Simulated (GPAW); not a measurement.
# GaN (P6_3mc) in GPAW: notebook, part 2 of 2

GPAW 26.7.0.

## (4) Relaxation of cell and atoms, BP86, target pressure -1 GPa, at which the enthalpy is minimised

Input file run.py:

```python
from ase.filters import FrechetCellFilter
from ase.io import read, write
from ase.optimize import BFGS
from ase.units import GPa
from gpaw import GPAW, PW, setup_paths

setup_paths.insert(0, '.')

atoms = read('POSCAR')

calc = GPAW(mode=PW(800),
            xc='GGA_X_B88+GGA_C_P86',
            kpts={'size': (7, 7, 4), 'gamma': True},
            occupations={'name': 'fermi-dirac', 'width': 0.05},
            nbands=18,
            convergence={'density': 1e-06, 'energy': 1e-06, 'eigenstates': 1e-10},
            maxiter=150,
            txt='gpaw.txt')
atoms.calc = calc
opt = BFGS(FrechetCellFilter(atoms, scalar_pressure=-1 * GPa), trajectory='relax.traj', logfile='-')
done = opt.run(fmax=0.02, steps=60)
calc.write('gs.gpw')
write('result.traj', atoms)
print('Converged:', done)
print('Cell:', atoms.cell.cellpar().round(4))
print('Volume:', round(atoms.get_volume(), 4))
print(atoms.get_scaled_positions().round(5))
```

Input file POSCAR:

```
GaN
1.0
    3.1800000000      0.0000000000      0.0000000000
   -1.5900000000      2.7539607840      0.0000000000
    0.0000000000      0.0000000000      5.1660000000
Ga N
2 2
Direct
    0.6666666667      0.3333333333      0.5000000000
    0.3333333333      0.6666666667      0.0000000000
    0.6666666667      0.3333333333      0.8750000000
    0.3333333333      0.6666666667      0.3750000000
```

Potentials or basis: PAW data sets generated in the run's folder for this functional, pw.

Launch:

```bash
$ gpaw-setup -f GGA_X_B88+GGA_C_P86 Ga N
$ OMP_NUM_THREADS=1 python run.py
```

gpaw.txt:

```text
__  _  _
 | _ |_)|_||  |
 |__||  | ||/\| - 26.7.0

Input parameters:
  mode=PW(ecut=800.0),
  convergence={'density': 1e-06, 'energy': 1e-06, 'eigenstates': 1e-10},
  kpts=MonkhorstPack(size=(7, 7, 4), gamma=True),
  maxiter=150,
  nbands=18,
  occupations=Occupations(name='fermi-dirac', width=0.05),
  xc=XC(name='GGA_X_B88+GGA_C_P86')

Diagonalizing LCAO Hamiltonian
Converting LCAO to pw mode

           N

           Ga
        N

        Ga

Atoms  # Å, Bohr magnetons
|   | symbol |         x |        y |        z |    initial magnetic moments |
|---|--------|-----------|----------|----------|-----------------------------|
| 0 |     Ga |  1.590000 | 0.917987 | 2.583000 | ( 0.0000,  0.0000,  0.0000) |
| 1 |     Ga | -0.000000 | 1.835974 | 0.000000 | ( 0.0000,  0.0000,  0.0000) |
| 2 |      N |  1.590000 | 0.917987 | 4.520250 | ( 0.0000,  0.0000,  0.0000) |
| 3 |      N | -0.000000 | 1.835974 | 1.937250 | ( 0.0000,  0.0000,  0.0000) |

Unit cell  # Å
| periodic |         x |        y |        z |  lengths |     angles |
|----------|-----------|----------|----------|----------|------------|
|      yes |  3.180000 | 0.000000 | 0.000000 | 3.180000 |  90.000000 |
|      yes | -1.590000 | 2.753961 | 0.000000 | 3.180000 |  90.000000 |
|      yes |  0.000000 | 0.000000 | 5.166000 | 5.166000 | 120.000000 |

Number of symmetries: 6
Symmetry operations  # r_c * U_cc + t_c -> r_c
|   | kind |            matrix            |
|---|------|------------------------------|
| 0 |  σ   |  1, 1, 0,  0,-1, 0,  0, 0, 1 |
| 1 |  E   |  1, 0, 0,  0, 1, 0,  0, 0, 1 |
| 2 |  C3  |  0, 1, 0, -1,-1, 0,  0, 0, 1 |
| 3 |  σ   |  0,-1, 0, -1, 0, 0,  0, 0, 1 |
| 4 |  σ   | -1, 0, 0,  1, 1, 0,  0, 0, 1 |
| 5 |  C3  | -1,-1, 0,  1, 0, 0,  0, 0, 1 |

BZ-sampling:
  Number of BZ points: 196
  Number of IBZ points: 28
[... 205 lines left out ...]
        Ga

Atoms  # Å, Bohr magnetons
|   | symbol |         x |        y |         z |    initial magnetic moments |
|---|--------|-----------|----------|-----------|-----------------------------|
| 0 |     Ga |  1.596079 | 0.921497 |  2.591863 | ( 0.0000,  0.0000,  0.0000) |
| 1 |     Ga | -0.000000 | 1.842993 | -0.002540 | ( 0.0000,  0.0000,  0.0000) |
| 2 |      N |  1.596079 | 0.921497 |  4.542753 | ( 0.0000,  0.0000,  0.0000) |
| 3 |      N | -0.000000 | 1.842993 |  1.948340 | ( 0.0000,  0.0000,  0.0000) |

Unit cell  # Å
| periodic |         x |        y |         z |  lengths |     angles |
|----------|-----------|----------|-----------|----------|------------|
|      yes |  3.192158 | 0.000000 |  0.000000 | 3.192158 |  90.000000 |
|      yes | -1.596079 | 2.764490 | -0.000000 | 3.192158 |  90.000000 |
|      yes |  0.000000 | 0.000000 |  5.188807 | 5.188807 | 120.000000 |

Number of symmetries: 6
Symmetry operations  # r_c * U_cc + t_c -> r_c
|   | kind |            matrix            |
|---|------|------------------------------|
| 0 |  σ   |  1, 1, 0,  0,-1, 0,  0, 0, 1 |
| 1 |  E   |  1, 0, 0,  0, 1, 0,  0, 0, 1 |
| 2 |  C3  |  0, 1, 0, -1,-1, 0,  0, 0, 1 |
| 3 |  σ   |  0,-1, 0, -1, 0, 0,  0, 0, 1 |
| 4 |  σ   | -1, 0, 0,  1, 1, 0,  0, 0, 1 |
| 5 |  C3  | -1,-1, 0,  1, 0, 0,  0, 0, 1 |

BZ-sampling:
  Number of BZ points: 196
  Number of IBZ points: 28
[... 394 lines left out ...]
|          2 |        -0.930 |     2.000 |
|          3 |         4.718 |     2.000 |
|          4 |         4.718 |     2.000 |
|          5 |         5.668 |     2.000 |
[... 8 lines left out ...]
|         14 |        16.983 |     0.000 |
|         15 |        16.983 |     0.000 |
|        ... |               |           |
|         17 |        20.681 |     0.000 |

Gap: 1.634 eV
Transition (v -> c):
  (s=0, k=0, n=7, [0.00, 0.00, 0.00]) -> (s=0, k=0, n=8, [0.00, 0.00, 0.00])
No difference between direct/indirect transitions

Stress tensor  # eV/Ang^3
|         x |         y |        z |
|-----------|-----------|----------|
| -0.005711 |  0.000000 | 0.000000 |
|  0.000000 | -0.005711 | 0.000000 |
|  0.000000 |  0.000000 | 0.001210 |

Forces  # eV/Ang
|        x |       y |        z |
|----------|---------|----------|
|  0.00000 | 0.00000 |  0.11236 |  # Ga   0
| -0.00000 | 0.00000 |  0.11234 |  # Ga   1
|  0.00000 | 0.00000 | -0.11239 |  # N    2
|  0.00000 | 0.00000 | -0.11219 |  # N    3

Interpolating wave functions to new cell

           N

        N  Ga

        Ga

Atoms  # Å, Bohr magnetons
|   | symbol |         x |        y |         z |    initial magnetic moments |
|---|--------|-----------|----------|-----------|-----------------------------|
| 0 |     Ga |  1.628144 | 0.940009 |  2.642059 | ( 0.0000,  0.0000,  0.0000) |
| 1 |     Ga | -0.000000 | 1.880019 | -0.008162 | ( 0.0000,  0.0000,  0.0000) |
| 2 |      N |  1.628144 | 0.940009 |  4.646084 | ( 0.0000,  0.0000,  0.0000) |
| 3 |      N | -0.000000 | 1.880019 |  1.995812 | ( 0.0000,  0.0000,  0.0000) |
[... 181 lines left out ...]
|          2 |        -0.975 |     2.000 |
|          3 |         4.647 |     2.000 |
|          4 |         4.647 |     2.000 |
|          5 |         5.592 |     2.000 |
[... 8 lines left out ...]
|         14 |        16.851 |     0.000 |
|         15 |        16.851 |     0.000 |
|        ... |               |           |
|         17 |        20.556 |     0.000 |

Gap: 1.589 eV
Transition (v -> c):
  (s=0, k=0, n=7, [0.00, 0.00, 0.00]) -> (s=0, k=0, n=8, [0.00, 0.00, 0.00])
No difference between direct/indirect transitions

Stress tensor  # eV/Ang^3
|         x |        y |         z |
|-----------|----------|-----------|
|  0.003128 | 0.000000 | -0.000000 |
|  0.000000 | 0.003128 |  0.000000 |
| -0.000000 | 0.000000 |  0.007842 |

Forces  # eV/Ang
|        x |        y |        z |
|----------|----------|----------|
| -0.00000 | -0.00000 |  0.08068 |  # Ga   0
|  0.00000 |  0.00000 |  0.08068 |  # Ga   1
| -0.00000 |  0.00000 | -0.08071 |  # N    2
| -0.00000 |  0.00000 | -0.08051 |  # N    3

Interpolating wave functions to new cell

           N

        N  Ga

        Ga
[... 188 lines left out ...]
|          2 |        -0.994 |     2.000 |
|          3 |         4.629 |     2.000 |
|          4 |         4.629 |     2.000 |
|          5 |         5.565 |     2.000 |
[... 8 lines left out ...]
|         14 |        16.820 |     0.000 |
|         15 |        16.820 |     0.000 |
|        ... |               |           |
|         17 |        20.517 |     0.000 |

Gap: 1.572 eV
Transition (v -> c):
  (s=0, k=0, n=7, [0.00, 0.00, 0.00]) -> (s=0, k=0, n=8, [0.00, 0.00, 0.00])
No difference between direct/indirect transitions

Stress tensor  # eV/Ang^3
|         x |         y |        z |
|-----------|-----------|----------|
|  0.006063 | -0.000000 | 0.000000 |
| -0.000000 |  0.006063 | 0.000000 |
|  0.000000 |  0.000000 | 0.008106 |

Forces  # eV/Ang
|       x |        y |        z |
|---------|----------|----------|
| 0.00000 | -0.00000 |  0.03912 |  # Ga   0
| 0.00000 |  0.00000 |  0.03913 |  # Ga   1
| 0.00000 |  0.00000 | -0.03909 |  # N    2
| 0.00000 |  0.00000 | -0.03897 |  # N    3

Interpolating wave functions to new cell

           N

        N  Ga

        Ga

Atoms  # Å, Bohr magnetons
|   | symbol |         x |        y |         z |    initial magnetic moments |
|---|--------|-----------|----------|-----------|-----------------------------|
| 0 |     Ga |  1.629344 | 0.940702 |  2.645652 | ( 0.0000,  0.0000,  0.0000) |
| 1 |     Ga | -0.000000 | 1.881404 | -0.005319 | ( 0.0000,  0.0000,  0.0000) |
| 2 |      N |  1.629344 | 0.940702 |  4.644557 | ( 0.0000,  0.0000,  0.0000) |
| 3 |      N | -0.000000 | 1.881404 |  1.993539 | ( 0.0000,  0.0000,  0.0000) |

Unit cell  # Å
| periodic |         x |        y |         z |  lengths |     angles |
|----------|-----------|----------|-----------|----------|------------|
|      yes |  3.258688 | 0.000000 | -0.000000 | 3.258688 |  90.000000 |
|      yes | -1.629344 | 2.822107 |  0.000000 | 3.258688 |  90.000000 |
|      yes | -0.000000 | 0.000000 |  5.301937 | 5.301937 | 120.000000 |

Number of symmetries: 6
Symmetry operations  # r_c * U_cc + t_c -> r_c
|   | kind |            matrix            |
|---|------|------------------------------|
| 0 |  σ   |  1, 1, 0,  0,-1, 0,  0, 0, 1 |
| 1 |  E   |  1, 0, 0,  0, 1, 0,  0, 0, 1 |
| 2 |  C3  |  0, 1, 0, -1,-1, 0,  0, 0, 1 |
| 3 |  σ   |  0,-1, 0, -1, 0, 0,  0, 0, 1 |
| 4 |  σ   | -1, 0, 0,  1, 1, 0,  0, 0, 1 |
| 5 |  C3  | -1,-1, 0,  1, 0, 0,  0, 0, 1 |

BZ-sampling:
  Number of BZ points: 196
  Number of IBZ points: 28
[... 175 lines left out ...]
Gap: 1.569 eV
Transition (v -> c):
  (s=0, k=0, n=7, [0.00, 0.00, 0.00]) -> (s=0, k=0, n=8, [0.00, 0.00, 0.00])
No difference between direct/indirect transitions

Stress tensor  # eV/Ang^3
|         x |         y |         z |
|-----------|-----------|-----------|
|  0.006739 |  0.000000 |  0.000000 |
| -0.000000 |  0.006739 | -0.000000 |
|  0.000000 | -0.000000 |  0.006719 |

Forces  # eV/Ang
|        x |       y |        z |
|----------|---------|----------|
|  0.00000 | 0.00000 |  0.00647 |  # Ga   0
|  0.00000 | 0.00000 |  0.00647 |  # Ga   1
| -0.00000 | 0.00000 | -0.00641 |  # N    2
|  0.00000 | 0.00000 | -0.00635 |  # N    3

# Writing to gs.gpw (mode='')
```

What came out:

| Property | Result |
| --- | --- |
| Free energy | -23.9254 eV |
| Relaxed volume | 12.19 Å³/atom |
| Relaxed cell | a = 3.259 Å, b = 3.259 Å, c = 5.302 Å, α = 90.00°, β = 90.00°, γ = 120.00° |
| Space group after relaxing (to 0.05 Å) | P6_3mc (No. 186) |
| Energy change on relaxing (the enthalpy is what falls) | -38.8 meV/atom |
| Ionic steps | 6 |
| Pressure after relaxing | -1.1 GPa |
| Largest force after relaxing | 0.006 eV/Å |
| Band gap on the k mesh | 1.57 eV, direct |

Forces on the atoms (eV/Å):
```
Ga   0.000  0.000  0.006
Ga   0.000  0.000  0.006
N    0.000  0.000 -0.006
N    0.000  0.000 -0.006
```

The path:
| step | energy change (eV) | largest force (eV/Å) | pressure (GPa) | volume (Å³) |
| --- | --- | --- | --- | --- |
| 1 | 0.0000 | 0.1775 | 14.91 | 45.24 |
| 2 | -0.0496 | 0.0821 | 11.96 | 45.79 |
| 3 | -0.1537 | 0.1124 | 0.55 | 48.33 |
| 4 | -0.1550 | 0.0807 | -0.75 | 48.67 |
| 5 | -0.1552 | 0.0391 | -1.08 | 48.76 |
| 6 | -0.1554 | 0.0065 | -1.08 | 48.76 |

Final structure:
```xyz
4
Lattice="3.2587 0.0000 0.0000 -1.6293 2.8221 0.0000 0.0000 0.0000 5.3019" Properties=species:S:1:pos:R:3 pbc="T T T"
Ga    1.6293    0.9407    2.6457
Ga    0.0000    1.8814   -0.0053
N     1.6293    0.9407    4.6446
N     0.0000    1.8814    1.9935
```

Caveat: the data sets keep Ga 3d, Li 1s and Be 1s frozen, and some such compounds lay over 1.5 % in volume off other programs; the real-space grid changes only in steps as the cell moves. Zero-point motion and thermal expansion aren't in these numbers.

## (5) Relaxation of cell and atoms, revPBE+D3

Input file run.py:

```python
from ase.calculators.mixing import SumCalculator
from ase.filters import FrechetCellFilter
from ase.io import read, write
from ase.optimize import LBFGS
from dftd3.ase import DFTD3
from gpaw import GPAW, PW

atoms = read('POSCAR')

calc = GPAW(mode=PW(800),
            xc='revPBE',
            kpts={'size': (7, 7, 4), 'gamma': True},
            occupations={'name': 'fermi-dirac', 'width': 0.05},
            nbands=18,
            convergence={'density': 1e-05, 'energy': 1e-05},
            maxiter=150,
            txt='gpaw.txt')
atoms.calc = SumCalculator([calc, DFTD3(method='revpbe', damping='d3zero')])
opt = LBFGS(FrechetCellFilter(atoms), trajectory='relax.traj', logfile='-')
done = opt.run(fmax=0.01, steps=60)
calc.write('gs.gpw')
write('result.traj', atoms)
print('Converged:', done)
print('Cell:', atoms.cell.cellpar().round(4))
print('Volume:', round(atoms.get_volume(), 4))
print(atoms.get_scaled_positions().round(5))
```

POSCAR is that of step 4.

Potentials or basis: the program's PAW data sets (release 1.2.1) made for this functional, pw.

Launch:

```bash
$ OMP_NUM_THREADS=1 python run.py
```

gpaw.txt:

```text
__  _  _
 | _ |_)|_||  |
 |__||  | ||/\| - 26.7.0

Input parameters:
  mode=PW(ecut=800.0),
  convergence={'density': 1e-05, 'energy': 1e-05},
  kpts=MonkhorstPack(size=(7, 7, 4), gamma=True),
  maxiter=150,
  nbands=18,
  occupations=Occupations(name='fermi-dirac', width=0.05),
  xc=XC(name='revPBE')

Diagonalizing LCAO Hamiltonian
Converting LCAO to pw mode

           N

           Ga
        N

        Ga

Atoms  # Å, Bohr magnetons
|   | symbol |         x |        y |        z |    initial magnetic moments |
|---|--------|-----------|----------|----------|-----------------------------|
| 0 |     Ga |  1.590000 | 0.917987 | 2.583000 | ( 0.0000,  0.0000,  0.0000) |
| 1 |     Ga | -0.000000 | 1.835974 | 0.000000 | ( 0.0000,  0.0000,  0.0000) |
| 2 |      N |  1.590000 | 0.917987 | 4.520250 | ( 0.0000,  0.0000,  0.0000) |
| 3 |      N | -0.000000 | 1.835974 | 1.937250 | ( 0.0000,  0.0000,  0.0000) |

Unit cell  # Å
| periodic |         x |        y |        z |  lengths |     angles |
|----------|-----------|----------|----------|----------|------------|
|      yes |  3.180000 | 0.000000 | 0.000000 | 3.180000 |  90.000000 |
|      yes | -1.590000 | 2.753961 | 0.000000 | 3.180000 |  90.000000 |
|      yes |  0.000000 | 0.000000 | 5.166000 | 5.166000 | 120.000000 |

Number of symmetries: 6
Symmetry operations  # r_c * U_cc + t_c -> r_c
|   | kind |            matrix            |
|---|------|------------------------------|
| 0 |  σ   |  1, 1, 0,  0,-1, 0,  0, 0, 1 |
| 1 |  E   |  1, 0, 0,  0, 1, 0,  0, 0, 1 |
| 2 |  C3  |  0, 1, 0, -1,-1, 0,  0, 0, 1 |
| 3 |  σ   |  0,-1, 0, -1, 0, 0,  0, 0, 1 |
| 4 |  σ   | -1, 0, 0,  1, 1, 0,  0, 0, 1 |
| 5 |  C3  | -1,-1, 0,  1, 0, 0,  0, 0, 1 |

BZ-sampling:
  Number of BZ points: 196
  Number of IBZ points: 28
[... 641 lines left out ...]
Gap: 1.774 eV
Transition (v -> c):
  (s=0, k=0, n=7, [0.00, 0.00, 0.00]) -> (s=0, k=0, n=8, [0.00, 0.00, 0.00])
No difference between direct/indirect transitions

Stress tensor  # eV/Ang^3
|         x |         y |         z |
|-----------|-----------|-----------|
| -0.046748 | -0.000000 |  0.000000 |
| -0.000000 | -0.046748 | -0.000000 |
|  0.000000 | -0.000000 | -0.037535 |

Forces  # eV/Ang
|        x |       y |        z |
|----------|---------|----------|
|  0.00000 | 0.00000 |  0.06429 |  # Ga   0
| -0.00000 | 0.00000 |  0.06413 |  # Ga   1
|  0.00000 | 0.00000 | -0.06504 |  # N    2
| -0.00000 | 0.00000 | -0.06449 |  # N    3

Interpolating wave functions to new cell

           N

        N  Ga

        Ga

Atoms  # Å, Bohr magnetons
|   | symbol |         x |        y |         z |    initial magnetic moments |
|---|--------|-----------|----------|-----------|-----------------------------|
| 0 |     Ga |  1.616690 | 0.933397 |  2.631686 | ( 0.0000,  0.0000,  0.0000) |
| 1 |     Ga | -0.000000 | 1.866793 | -0.005042 | ( 0.0000,  0.0000,  0.0000) |
| 2 |      N |  1.616690 | 0.933397 |  4.619277 | ( 0.0000,  0.0000,  0.0000) |
| 3 |      N | -0.000000 | 1.866793 |  1.982472 | ( 0.0000,  0.0000,  0.0000) |
[... 1580 lines left out ...]
Stress tensor  # eV/Ang^3
|         x |         y |         z |
|-----------|-----------|-----------|
| -0.038682 | -0.000000 |  0.000000 |
| -0.000000 | -0.038682 | -0.000000 |
|  0.000000 | -0.000000 | -0.033010 |

Forces  # eV/Ang
|        x |        y |        z |
|----------|----------|----------|
| -0.00000 |  0.00000 | -0.04975 |  # Ga   0
|  0.00000 | -0.00000 | -0.04978 |  # Ga   1
| -0.00000 | -0.00000 |  0.04938 |  # N    2
|  0.00000 |  0.00000 |  0.04915 |  # N    3

# Writing to gs.gpw (mode='')
```

Results:

* Free energy: -24.0592 eV
* Relaxed volume: 11.94 Å³/atom
* Relaxed cell: a = 3.232 Å, b = 3.232 Å, c = 5.281 Å, α = 90.00°, β = 90.00°, γ = 120.00°
* Space group after relaxing (to 0.05 Å): P6_3mc (No. 186)
* Energy gained by relaxing: 25.3 meV/atom
* Ionic steps: 10
* Pressure after relaxing: 0.0 GPa
* Largest force after relaxing: 0.005 eV/Å
* Band gap on the k mesh: 1.72 eV, direct
* Dispersion energy per atom: -0.289 eV

Forces on the atoms (eV/Å):
```
Ga   0.000  0.000 -0.005
Ga   0.000  0.000 -0.005
N    0.000  0.000  0.004
N    0.000  0.000  0.004
```

Step by step:
| step | energy change (eV) | largest force (eV/Å) | pressure (GPa) | volume (Å³) |
| --- | --- | --- | --- | --- |
| 1 | 0.0000 | 0.1354 | 11.94 | 45.24 |
| 2 | -0.0306 | 0.0536 | 9.75 | 45.65 |
| 3 | -0.0985 | 0.1118 | 1.09 | 47.52 |
| 4 | -0.1008 | 0.0756 | 0.17 | 47.75 |
| 5 | -0.1015 | 0.0295 | -0.11 | 47.82 |
| 6 | -0.1015 | 0.0052 | -0.08 | 47.81 |
| 7 | -0.1014 | 0.0027 | -0.03 | 47.79 |
| 8 | -0.1014 | 0.0082 | 0.04 | 47.78 |
| 9 | -0.1014 | 0.0092 | 0.08 | 47.77 |
| 10 | -0.1014 | 0.0048 | 0.05 | 47.77 |

Final structure:
```xyz
4
Lattice="3.2319 0.0000 0.0000 -1.6159 2.7989 0.0000 0.0000 0.0000 5.2814" Properties=species:S:1:pos:R:3 pbc="T T T"
Ga    1.6159    0.9330    2.6395
Ga    0.0000    1.8659   -0.0013
N     1.6159    0.9330    4.6223
N     0.0000    1.8659    1.9816
```

Caveat: the data sets keep Ga 3d, Li 1s and Be 1s frozen, and some such compounds lay over 1.5 % in volume off other programs; the real-space grid changes only in steps as the cell moves. Expect the measured gap to be larger: semilocal functionals such as revPBE lack the derivative discontinuity.

## (6) Overview

```csv
task,level,potentials or basis,cell,k mesh,cutoff (eV),smearing,optimizer,fmax,max steps,target pressure,gap on the mesh (eV),pressure (GPa),largest force (eV/Å)
single point,PBE,"GPAW PAW data sets (gpaw-data 1.2.1), pw",volume scaled by 0.92,8 × 8 × 5,600,fermi-dirac 0.01 eV,-,-,-,-,2.64,34.4,0.22
single point,LDA,"the program's PAW data sets (release 1.2.1) made for this functional, pw",volume scaled by 1.08,8 × 8 × 4,650,fermi-dirac 0.01 eV,-,-,-,-,1.56,-14.6,0.14
relaxation of cell and atoms,BP86,"PAW data sets generated in the run's folder for this functional, pw",relaxed to -1 GPa,7 × 7 × 4,800,fermi-dirac 0.05 eV,BFGS,0.02 eV/Å,60,-1 GPa,1.57,-1.1,0.01
relaxation of cell and atoms,revPBE+D3,"the program's PAW data sets (release 1.2.1) made for this functional, pw",relaxed,7 × 7 × 4,800,fermi-dirac 0.05 eV,LBFGS,0.01 eV/Å,60,-,1.72,0.0,-
```

Alike in all rows: no spin polarisation.

Caveats: the data sets keep Ga 3d, Li 1s and Be 1s frozen, and some such compounds lay over 1.5 % in volume off other programs; the cutoff is short for stress and forces, so pressures can be off by a GPa or more (some runs); the real-space grid changes only in steps as the cell moves (some runs).

Total energies depend on the potentials used, so only differences within one code and one set of settings carry meaning.
